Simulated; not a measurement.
Cu3SbS4: the effect of Hubbard term

Cu3SbS4:

```
Sb Cu S
1.0
    -2.69555    2.69555    5.38165
     2.69555   -2.69555    5.38165
     2.69555    2.69555   -5.38165
Sb Cu S
1 3 4
Direct
  0.00000 0.00000 0.00000
  0.50000 0.50000 0.00000
  0.75000 0.25000 0.50000
  0.25000 0.75000 0.50000
  0.87469 0.38315 0.00000
  0.12531 0.12531 0.50846
  0.38315 0.87469 0.00000
  0.61685 0.61685 0.49154
```

Alike in all runs:

| Item | Value |
| --- | --- |
| Program | unnamed code |
| Task | single point |
| Functional | PBE |
| Potentials or basis | built-in PAW |
| Cutoff | 420 eV (not typed: the program's choice for these potentials) |
| k mesh | 5 × 5 × 5 |
| Occupations | fermi-dirac, width 0.05 eV |
| Spin | no spin polarisation |
| Hubbard projectors | ortho-atomic (the default) |
| Double counting | fll (the default) |

```csv
Hubbard term,gap on the mesh (eV),pressure (GPa),largest force (eV/Å)
none,none,2.3,0.82
Cu d U = 2 eV,?,?,?
Cu d U = 3 eV,0.13,2.6,0.45
Cu d U = 4 eV,0.22,2.7,0.34
Cu d U = 5 eV,0.31,2.9,0.25
Cu d U = 6 eV,0.39,3.1,0.17
Cu d U = 8 eV,0.54,3.5,0.04
```

What does the run with Hubbard term Cu d U = 2 eV give?

gap on the mesh none; pressure 2.4 GPa; largest force 0.56 eV/Å.

Worked out: A parabola through the other rows of the pressure, of slope 0.108 GPa per eV there, gives 2.5 GPa, against the run's 2.4. A parabola through the other rows of the largest force, of slope -0.119 eV/Å per eV there, gives 0.56 eV/Å, against the run's 0.56.

Caveats: odd divisions of the mesh miss points on the zone boundary, where band edges often lie, so the gap on the mesh can be too wide (some runs); spin-orbit coupling is left out, which moves the levels of the heavy elements (some runs); the run has no spin polarisation (some runs); U without spin polarisation on a metal has little footing (some runs).

A k mesh can miss the band edges.

A gap of «none» marks a metal or a gap under the smearing width.

Wall times with 8 atoms in the input: PBE single point, 4.3 s; PBE+U single point (6 runs), 6 to 7.2 s each. They ran on 4 threads of Arm Neoverse V2. Launch command: `dft run input.yaml --threads 4 --pin off --max-ram 11264MiB --backend cpu --events-out ev --progress --plain --runs-dir out`. This isn't a like-for-like benchmark. The hosts were shared, and the program was a development build.
